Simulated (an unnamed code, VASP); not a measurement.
## AlN (P6_3mc): VASP beside the unnamed code

One calculation is typed for both programs; each brings its own data sets. How far apart do they land? Of the first pair: The cell is taken from a series of runs on this material, whose earlier steps may have relaxed, scaled, displaced or heated it; both programs get it as it stands.

Calculated with the unnamed code; plane waves, with VASP 6.6.1 beside it; PBE.

### 1. The structure

The structure is hexagonal, space group P6_3mc (No. 186). The conventional cell has a = 3.130 Å, b = 3.130 Å, c = 5.017 Å, α = 90.00°, β = 90.00°, γ = 120.00°. Nearest to Al lie 4 N at 1.90 to 1.91 Å. Nearest to N lie 4 Al at 1.90 to 1.91 Å. Farther neighbours and most contacts between anions are not listed.

### 2. VASP: single point, PBE, pair 1

With cell and atoms fixed, the geometry can't cause a difference; cores, projectors, grids and the points listed under the comparison can.

Lines of VASP's logs that name or quote its potential files are left out.

INCAR reads:

```
SYSTEM = AlN
PREC = Accurate
ENCUT = 520
EDIFF = 1E-06
NELM = 120
ISMEAR = -1
SIGMA = 0.01
LREAL = .FALSE.
ALGO = Normal
GGA = PE
NBANDS = 14
LORBIT = 11
LWAVE = .FALSE.
LCHARG = .FALSE.
ISIF = 2
LASPH = .TRUE.
GGA_COMPAT = .FALSE.
EFERMI = MIDGAP
KPAR = 8
```

POSCAR reads:

```
AlN
1.0
    3.1297569577      0.0000000289      0.0000000000
   -1.5648785039      2.7104490186      0.0000000000
    0.0000000000      0.0000000000      5.0174033049
Al N
2 2
Direct
    0.6666666666      0.3333333332      0.4992353736
    0.3333333332      0.6666666666      0.9992353736
    0.6666666666      0.3333333332      0.8807646264
    0.3333333332      0.6666666666      0.3807646264
```

KPOINTS reads:

```
Automatic mesh
0
Gamma
10 10 6
0 0 0
```

The projector-augmented-wave data sets are Al and N (PBE family, release 64).

Command:

```bash
$ mpirun -np 8 vasp_std
```

Numbers of over 12 decimals in the logs are rounded to 6 here.

The log of the run:

```text
[banner, memory and clock lines left out]
running    8 mpi-ranks, on    1 nodes
 distrk:  each k-point on    1 cores,    8 groups
 distr:  one band on    1 cores,    1 groups

 POSCAR found type information on POSCAR AlN
 POSCAR found :  2 types and       4 ions
|                                                                             |
|           W    W    AA    RRRRR   N    N  II  N    N   GGGG   !!!           |
|           W    W   A  A   R    R  NN   N  II  NN   N  G    G  !!!           |
|           W    W  A    A  R    R  N N  N  II  N N  N  G       !!!           |
|           W WW W  AAAAAA  RRRRR   N  N N  II  N  N N  G  GGG   !            |
|           WW  WW  A    A  R   R   N   NN  II  N   NN  G    G                |
|           W    W  A    A  R    R  N    N  II  N    N   GGGG   !!!           |
|                                                                             |
|     For optimal performance we recommend to set                             |
|       NCORE = 2 up to number-of-cores-per-socket                            |
|     NCORE specifies how many cores store one orbital (NPAR=cpu/NCORE).      |
|     This setting can greatly improve the performance of VASP for DFT.       |
|     The default, NCORE=1 might be grossly inefficient on modern             |
|     multi-core architectures or massively parallel machines. Do your        |
|     Unfortunately you need to use the default for GW and RPA                |
|     calculations (for HF NCORE is supported but not extensively tested      |
|     yet).                                                                   |
|                                                                             |

 LDA part: xc-table for (Slater+PW92), standard interpolation
 POSCAR, INCAR and KPOINTS ok, starting setup
 FFT: planning ... GRIDC
 FFT: planning ... GRID_SOFT
 FFT: planning ... GRID
 WAVECAR not read
 entering main loop
       N       E                     dE             d eps       ncg     rms          rms(c)
DAV:   1     0.467060954179E+02    0.46706E+02   -0.74190E+03  1568   0.102E+03
DAV:   2    -0.304351564941E+02   -0.77141E+02   -0.70939E+02  2198   0.203E+02
DAV:   3    -0.344289394692E+02   -0.39938E+01   -0.39776E+01  2132   0.486E+01
DAV:   4    -0.344579739112E+02   -0.29034E-01   -0.29030E-01  1694   0.478E+00
DAV:   5    -0.344583425880E+02   -0.36868E-03   -0.36866E-03  2120   0.546E-01    0.121E+01
DAV:   6    -0.297558106520E+02    0.47025E+01   -0.13196E+01  1946   0.270E+01    0.419E+00
DAV:   7    -0.297924609993E+02   -0.36650E-01   -0.80534E-01  1724   0.621E+00    0.291E+00
DAV:   8    -0.297865721512E+02    0.58888E-02   -0.82432E-02  1784   0.272E+00    0.571E-01
DAV:   9    -0.297799433829E+02    0.66288E-02   -0.22026E-02  2096   0.108E+00    0.252E-01
DAV:  10    -0.297806300144E+02   -0.68663E-03   -0.29313E-03  1784   0.370E-01    0.152E-01
DAV:  11    -0.297805185495E+02    0.11146E-03   -0.27899E-04  1982   0.129E-01    0.372E-02
DAV:  12    -0.297805210325E+02   -0.24830E-05   -0.14784E-05  1922   0.344E-02    0.108E-02
DAV:  13    -0.297805209069E+02    0.12568E-06   -0.59478E-06  2048   0.184E-02
   1 F= -.29780521E+02 E0= -.29780521E+02  d E =0.000000E+00
```

Parts of OUTCAR (step 2):

```text
ion  position               nearest neighbor table
   1  0.667  0.333  0.499-   4 1.90   4 1.90   4 1.90   3 1.91   2 3.09   2 3.09   2 3.09   2 3.09
                             2 3.09   2 3.09
   2  0.333  0.667  0.999-   3 1.90   3 1.90   3 1.90   4 1.91   1 3.09   1 3.09   1 3.09   1 3.09
                             1 3.09   1 3.09
   3  0.667  0.333  0.881-   2 1.90   2 1.90   2 1.90   1 1.91
   4  0.333  0.667  0.381-   1 1.90   1 1.90   1 1.90   2 1.91

  LATTYP: Found a hexagonal cell.
 ALAT       =     3.1297569577
 C/A-ratio  =     1.6031287326

 Subroutine GETGRP returns: Found 12 space group operations
 (whereof  6 operations were pure point group operations)

The static configuration has the point symmetry C_3v.
 The point group associated with its full space group is C_6v.

 Found     56 irreducible k-points:

   k-points           NKPTS =     56   k-points in BZ     NKDIM =     56   number of bands    NBANDS=     14

   dimension x,y,z NGX =    24 NGY =   24 NGZ =   40
   dimension x,y,z NGXF=    48 NGYF=   48 NGZF=   80

   ENCUT  =  520.0 eV  38.22 Ry    6.18 a.u.   5.82  5.82  9.33*2*pi/ulx,y,z

   NELECT =      16.0000    total number of electrons

 k-points in reciprocal lattice and weights: Automatic mesh
   0.00000000  0.00000000  0.00000000       0.002
   0.10000000  0.00000000  0.00000000       0.010
   0.20000000  0.00000000  0.00000000       0.010
   0.30000000  0.00000000  0.00000000       0.010
   0.40000000  0.00000000  0.00000000       0.010
   0.50000000  0.00000000  0.00000000       0.005
   0.10000000  0.10000000  0.00000000       0.010
   0.20000000  0.10000000  0.00000000       0.020
   0.30000000  0.10000000  0.00000000       0.020
[...]
0.40000000  0.20000000  0.50000000       0.010
   0.30000000  0.30000000  0.50000000       0.010

 average (electrostatic) potential at core
       1 -71.9224       2 -71.9224       3 -60.1459       4 -60.1459

 E-fermi :   7.9914

 k-point     1 :       0.0000    0.0000    0.0000
  band No.  band energies     occupation
    ...
      4       5.1228      2.00000
      5       5.1228      2.00000
      6       5.7653      2.00000
      7       5.7653      2.00000
      8       5.9678      2.00000
      9      10.0150      0.00000
     10      12.4803      0.00000
     11      16.4276      0.00000
     12      16.9981      0.00000
     13      16.9981      0.00000
    ...

 k-point     2 :       0.1000    0.0000    0.0000
  band No.  band energies     occupation
    ...
      4       4.5481      2.00000
      5       4.9624      2.00000
      6       5.1955      2.00000
      7       5.7431      2.00000
      8       5.9122      2.00000
      9      10.5944      0.00000
     10      12.9885      0.00000
     11      15.9213      0.00000
     12      16.2115      0.00000
     13      17.3565      0.00000
    ...

 k-point     3 :       0.2000    0.0000    0.0000
  band No.  band energies     occupation
    ...
      4       3.2552      2.00000
      5       4.0947      2.00000
      6       4.6129      2.00000
      7       5.6389      2.00000
      8       5.7112      2.00000
      9      11.6353      0.00000
     10      13.6575      0.00000
     11      14.5789      0.00000
     12      15.5786      0.00000
     13      17.8393      0.00000
    ...

  Total       -0.0486337     -0.0486337     -0.0349121      0.0000000      0.0000000      0.0000000
  in kB       -1.8307001     -1.8307001     -1.3141822      0.0000000      0.0000000      0.0000000
  external PRESSURE =      -1.6585275 kB  Pullay stress =       0.0000000 kB

  energy-cutoff  :      520.00
  volume of cell :       42.56
      direct lattice vectors                 reciprocal lattice vectors
     3.129756958  0.000000029  0.000000000     0.319513626  0.184471282  0.000000000
    -1.564878504  2.710449019  0.000000000    -0.000000003  0.368942558  0.000000000
     0.000000000  0.000000000  5.017403305     0.000000000  0.000000000  0.199306282

 POSITION                                       TOTAL-FORCE (eV/Angst)
 -----------------------------------------------------------------------------------
      1.56488      0.90348      2.50487         0.000000     -0.000000      0.000204
     -0.00000      1.80697      5.01357        -0.000000      0.000000      0.000204
      1.56488      0.90348      4.41915        -0.000000     -0.000000     -0.000204
     -0.00000      1.80697      1.91045         0.000000      0.000000     -0.000204
 -----------------------------------------------------------------------------------
    total drift:                                0.000000      0.000000      0.000460

  FREE ENERGIE OF THE ION-ELECTRON SYSTEM (eV)
  ---------------------------------------------------
  free  energy   TOTEN  =       -29.7805209069 eV

  energy  without entropy=      -29.7805209069  energy(sigma->0) =      -29.78052091

 total charge
# of ion       s       p       d       tot
------------------------------------------
    1        0.366   0.431   0.000   0.797
    2        0.366   0.431   0.000   0.797
    3        1.222   2.626   0.000   3.848
    4        1.222   2.626   0.000   3.848
--------------------------------------------------
tot          3.175   6.114   0.000   9.289

[... 3 further parts left out ...]
```

The run ends at a pressure of -0.17 GPa, with forces up to 2.0e-4 eV/Å.

### 3. The unnamed code: single point, PBE, pair 1

The unnamed code runs on its PAW soft_1 files.

The same cell, functional, mesh and smearing now go to the unnamed code.

input.yaml reads:

```yaml
crystal:
  lattice:
    - [3.1297569577, 2.89e-08, 0.0]
    - [-1.5648785039, 2.7104490186, 0.0]
    - [0.0, 0.0, 5.0174033049]
  atoms:
    - { symbol: Al, position: [0.6666666672, 0.3333333331, 0.4986661852] }
    - { symbol: Al, position: [0.333333334, 0.6666666672, 0.9986661847] }
    - { symbol: "N", position: [0.6666666672, 0.3333333331, 0.8813338134] }
    - { symbol: "N", position: [0.333333334, 0.6666666672, 0.3813338139] }
basis:
  ecutwfc: 420.0
  ecutrho_ratio: 4
  xc_grid: 2
  fft_grid_basis: typed
  precision: f64
hamiltonian:
  pseudopotentials:
    kind: paw
    paw:
      folder: soft_1
      "N": "soft_1/N.paw"
      Al: "soft_1/Al.paw"
scf:
  max_iter: 60
  self_checks: high
  occupations: { method: fermi_dirac, width: 0.01 }
kpoints:
  mp_grid: { grid: [10, 10, 6] }
  band_path: { path: [VBM, CBM], npoints: 1 }
checkpoint:
  write: "../edges.relax.run"
  compress: false
  write_wavefunctions: true
  write_every: 100000
```

Command:

```bash
$ dft run input.yaml --threads 4 --pin off --max-ram 7536MiB --backend cpu --events-out ev --progress --plain --runs-dir out
```

The log of the run:

```text
Engine: dft, aarch64-unknown-linux-gnu
Pseudopotentials: kind: paw
Pseudopotential: Al, paw, valence charge 3, recommended cutoff 420 eV (normal), soft_1/Al.paw
Pseudopotential: N, paw, valence charge 5, recommended cutoff 420 eV (normal), soft_1/N.paw
Functional definition: PBE
  parameter kappa = 0.804
  parameter beta = 0.066725
  exchange = pbe_x(kappa = kappa, mu = beta*pi^2/3)
  correlation = pbe_c(beta = beta)
Crystal: 4 atoms, lattice volume = 42.563 Å³
Basis set: ecut = 420 eV, 833 PW (Γ), exchange–correlation on 48×48×72 points (8 copies of the dense FFT grid, shifted against one another)
Bands: 12, of which v1, the nominal top of the filled ones, is band 8 counted from 1 (7 counted from 0)
Symmetry: 12 space group operations
Space group: P63mc (ITA 186), of the structure as read, at distance tolerance 3.5e-5 Å
k-points: 56 of 600 (time reversal used)
Non-local potential: Al, projectors of the file, l = 0: 2, l = 1: 2, l = 2: 1
Non-local potential: N, projectors of the file, l = 0: 2, l = 1: 2, l = 2: 1
PAW form: soft (Blöchl's): semilocal exchange-correlation on the pseudo side does not see the compensation charge
PAW one-centre angular grid: Al, 110 points (default); XC on 64 Gauss nodes
PAW one-centre angular grid: N, 110 points (default); XC on 64 Gauss nodes
Initial density: superposition of atomic densities (chi_scale 0.1, normalization cell, long waves kept (reshape's long-wave potential 0.00 eV rms))
Initial wavefunctions: pseudopotential atomic-orbital guess
Functional: x = pbe(κ = 0.804, μ = 0.219515), c = pbe(β = 0.066725)
SCF iter   1: F=—  HF=-1851.336035 eV  |F-HF|=—  |Δ(HF+E_count)|=         —  Δρ=1.36e-1  dr2=9.67e0  ethr=3.10e-3  ⟨swp⟩=5.6  Hψ=4164  notcnv=0
preconditioner: auto → none  [insulator: Δε(μ)=5.256 eV  Ē_g=14.097 eV  σ=0.010 eV  W_gap=1.00  n_scr=2 (ndim 8)  ℏωp=22.8 eV  f_vac=0.000  D(μ)=0.00/eV (n_scr^D=0)  ε∞_Penn≈3.6]
SCF iter   2: F=—  HF=-1848.603913 eV  |F-HF|=—  |Δ(HF+E_count)|=    2.73e0  Δρ=3.54e-2  dr2=3.95e-1  ethr=3.10e-3  ⟨swp⟩=2.9  Hψ=1966  notcnv=0
SCF iter   3: F=—  HF=-1848.524175 eV  |F-HF|=—  |Δ(HF+E_count)|=   7.97e-2  Δρ=1.37e-2  dr2=4.76e-2  ethr=2.47e-3  ⟨swp⟩=1.0  Hψ=768  notcnv=0
SCF iter   4: F=—  HF=-1848.518926 eV  |F-HF|=—  |Δ(HF+E_count)|=   5.25e-3  Δρ=5.19e-4  dr2=5.68e-5  ethr=2.98e-4  ⟨swp⟩=2.0  Hψ=901  notcnv=0
SCF iter   5: F=—  HF=-1848.518940 eV  |F-HF|=—  |Δ(HF+E_count)|=   1.31e-5  Δρ=7.09e-5  dr2=7.18e-7  ethr=3.55e-7  ⟨swp⟩=2.0  Hψ=1120  notcnv=0
SCF iter   6: F=-1848.518940 eV  HF=-1848.518940 eV  |F-HF|=2.36e-8  |Δ(HF+E_count)|=   5.82e-7  Δρ=9.01e-6  dr2=2.87e-8  ethr=6.25e-10  ⟨swp⟩=3.2  Hψ=2609  notcnv=0
SCF 1 converged in 6 iterations: F = -1848.518940 eV  dr2 = 2.87e-8
  greatest PAW one-centre occupation: 0.788 electrons in one spin orbital (limit 2), on the N atom at site 2 (counted from 0), in its partial waves of l = 0
NSCF: frozen V_eff on 28 k-points
NSCF: frozen V_eff on 28 k-points
[...]
SCF converged after 6 iterations
Free energy (F): -1848.518940 eV
Harris-Foulkes:  -1848.518940 eV  (|F-HF|=2.36e-8)
Internal energy: -1848.518940 eV  (E = F + TS)
E sigma→0 (E₀):  -1848.518940 eV
Fermi energy:    8.969019 eV
--- Per-component energies (eV) ---
  E_band       = 27.816072
  E_kinetic    = 311.848625
  E_local      = -424.291014  (includes V_loc(G=0)·N_el)
  E_nonlocal   = 88.820531
  E_hartree    = 156.415364
  E_xc         = -197.684182
  E_vxc        = -213.436681  (∫ρ·V_xc dr)
  E_paw        = -1195.499184  (= ΣΔE_a)
  E_vpaw       = -47.954078  (= ΣTr[D̂ρ^β])
  E_aug_tail   = 0.001716  (compensation charges beyond the density's cutoff)
  E_ewald      = -588.130797
  E_smearing   = -0.000000  (= −TS)
  E_closure    = -0.000000  (closes the sum)
  Σ components = -1848.518940   (vs F -1848.518940, Δ=0.00e0)
--- Band table (eV; the first three rows and the last of 56) ---
  k-point 0: bands = [... 4 lower, 6.0909, 6.7296, 6.7296, 6.9583, 10.9795, 13.4607, 17.4134, 17.9733]
  k-point 1: bands = [... 4 lower, 6.1313, 6.3521, 6.6846, 6.6846, 11.4838, 13.5260, 17.2383, 17.9441]
  k-point 2: bands = [... 4 lower, 6.2437, 6.2437, 6.5630, 6.5630, 12.4465, 13.5833, 16.9578, 17.9296]
  k-point 55: bands = [... 4 lower, 3.3637, 3.3637, 6.1358, 6.1358, 13.9424, 13.9424, 15.0707, 15.0707]
```

It took 1.7 s on 4 threads of Arm Neoverse V1, shared host; peak memory 0.32 GiB.

The column dr2 measures how far the density is from self-consistency, as an energy; F and HF (Harris–Foulkes) agree once it is small.

### 4. Differences

Known differences besides the potentials themselves: the cutoff is 420 eV in the unnamed code and 520 eV in VASP. Total energies have different zeros and are not compared.

Compared:

```tsv
quantity	unnamed code	VASP	difference
gap on the k mesh (eV)	4.021	4.047	-0.026
```

A gap on the mesh is an upper bound, since the band edges may lie between its points.

### 5. The unnamed code: relaxation, PBE

This run makes the geometry at which the two programs are then compared. This pair takes another cell of the material, with 36 atoms against 4 for the pair before.

The structure compared here is the end of the unnamed-code relaxation.

input.yaml reads:

```yaml
crystal:
  lattice:
    - [9.38927088, 9.0e-08, 0.0]
    - [-4.6946355, 8.13134706, 0.0]
    - [0.0, 0.0, 5.0174033]
  atoms:
    - { symbol: Al, position: [0.2222222233333, 0.11111111, 0.49923537] }
    - { symbol: Al, position: [0.11111111, 0.2222222233333, 0.99923537] }
    - { symbol: "N", position: [0.2222222233333, 0.11111111, 0.88076463] }
    - { symbol: "N", position: [0.11111111, 0.2222222233333, 0.38076463] }
    - { symbol: Al, position: [0.2222222233333, 0.4444444433333, 0.49923537] }
    - { symbol: Al, position: [0.11111111, 0.5555555566667, 0.99923537] }
    - { symbol: "N", position: [0.2222222233333, 0.4444444433333, 0.88076463] }
    - { symbol: "N", position: [0.11111111, 0.5555555566667, 0.38076463] }
    - { symbol: Al, position: [0.2222222233333, 0.7777777766667, 0.49923537] }
    - { symbol: Al, position: [0.11111111, 0.88888889, 0.99923537] }
    - { symbol: "N", position: [0.2222222233333, 0.7777777766667, 0.88076463] }
    - { symbol: "N", position: [0.11111111, 0.88888889, 0.38076463] }
    - { symbol: Al, position: [0.5555555566667, 0.11111111, 0.49923537] }
    - { symbol: Al, position: [0.4444444433333, 0.2222222233333, 0.99923537] }
    - { symbol: "N", position: [0.5555555566667, 0.11111111, 0.88076463] }
    - { symbol: "N", position: [0.4444444433333, 0.2222222233333, 0.38076463] }
    - { symbol: Al, position: [0.5555555566667, 0.4444444433333, 0.49923537] }
    - { symbol: Al, position: [0.4444444433333, 0.5555555566667, 0.99923537] }
    - { symbol: "N", position: [0.5555555566667, 0.4444444433333, 0.88076463] }
    - { symbol: "N", position: [0.4444444433333, 0.5555555566667, 0.38076463] }
    - { symbol: Al, position: [0.5555555566667, 0.7777777766667, 0.49923537] }
    - { symbol: Al, position: [0.4444444433333, 0.88888889, 0.99923537] }
    - { symbol: "N", position: [0.5555555566667, 0.7777777766667, 0.88076463] }
    - { symbol: "N", position: [0.4444444433333, 0.88888889, 0.38076463] }
    - { symbol: Al, position: [0.88888889, 0.11111111, 0.49923537] }
    - { symbol: Al, position: [0.7777777766667, 0.2222222233333, 0.99923537] }
    - { symbol: "N", position: [0.88888889, 0.11111111, 0.88076463] }
    - { symbol: "N", position: [0.7777777766667, 0.2222222233333, 0.38076463] }
    - { symbol: Al, position: [0.88888889, 0.4444444433333, 0.49923537] }
    - { symbol: Al, position: [0.7777777766667, 0.5555555566667, 0.99923537] }
    - { symbol: "N", position: [0.88888889, 0.4444444433333, 0.88076463] }
    - { symbol: "N", position: [0.7777777766667, 0.5555555566667, 0.38076463] }
    - { symbol: Al, position: [0.88888889, 0.7777777766667, 0.49923537] }
    - { symbol: Al, position: [0.7777777766667, 0.88888889, 0.99923537] }
    - { symbol: "N", position: [0.88888889, 0.7777777766667, 0.88076463] }
    - { symbol: "N", position: [0.7777777766667, 0.88888889, 0.38076463] }
basis:
  ecutwfc: 420.0
  ecutrho_ratio: 4
  xc_grid: 2
  fft_grid_basis: typed
  precision: f64
kpoints:
  mp_grid: { grid: [1, 1, 2] }
hamiltonian:
  pseudopotentials:
    kind: paw
    paw:
      folder: soft_1
      "N": "soft_1/N.paw"
      Al: "soft_1/Al.paw"
scf:
  max_iter: 60
  self_checks: high
  occupations: { method: fermi_dirac, width: 0.01 }
relax:
  max_steps: 80
output:
  forces: true
checkpoint:
  write: "../host.relax.run"
  compress: false
  write_wavefunctions: true
  write_every: 100000
```

The log of the run:

```text
Warning: the atoms were moved onto the symmetric positions of the space group found under crystal.symmetry.tolerance 1.0e-5 (fractional; no operation is sought that the atoms, as they stand in a round, miss by more than twice it, and no atom is moved by as much as it), and the run uses the moved positions. Before a round's move an operation carried an atom to 3.13e-8 Å from where it should land, the largest such dist [...]
[...]
- { symbol: Al, position: [0.888889, 0.444444, 0.498666] }
    - { symbol: Al, position: [0.777778, 0.555556, 0.998666] }
    - { symbol: N, position: [0.888889, 0.444444, 0.881334] }
    - { symbol: N, position: [0.777778, 0.555556, 0.381334] }
    - { symbol: Al, position: [0.888889, 0.777778, 0.498666] }
    - { symbol: Al, position: [0.777778, 0.888889, 0.998666] }
    - { symbol: N, position: [0.888889, 0.777778, 0.881334] }
    - { symbol: N, position: [0.777778, 0.888889, 0.381334] }
[key lines of the parts left out:]
SCF converged after 3 iterations
Free energy (F): -16635.018611 eV
Fermi energy:    9.015137 eV
```

Run time: 5.4 s. Hardware: 4 threads of Arm Neoverse V1, shared host; peak memory 0.74 GiB.

(Continued in part 2 of 2.)

[Lines on the potential files, build, host, timing and source positions are cut from VASP's logs without a mark.]

[Logs are printed without paths, hosts, clocks, repeated set-up lines and the standing remarks that a program may print on its own settings, such as how far it seeks lower states.]

[Hosts, paths, dates, database ids (printed as entryN), source tags and the programs' standing remarks are cut or masked in the printed files.]

[VASP runs that did not converge can be left out without a line of their own.]
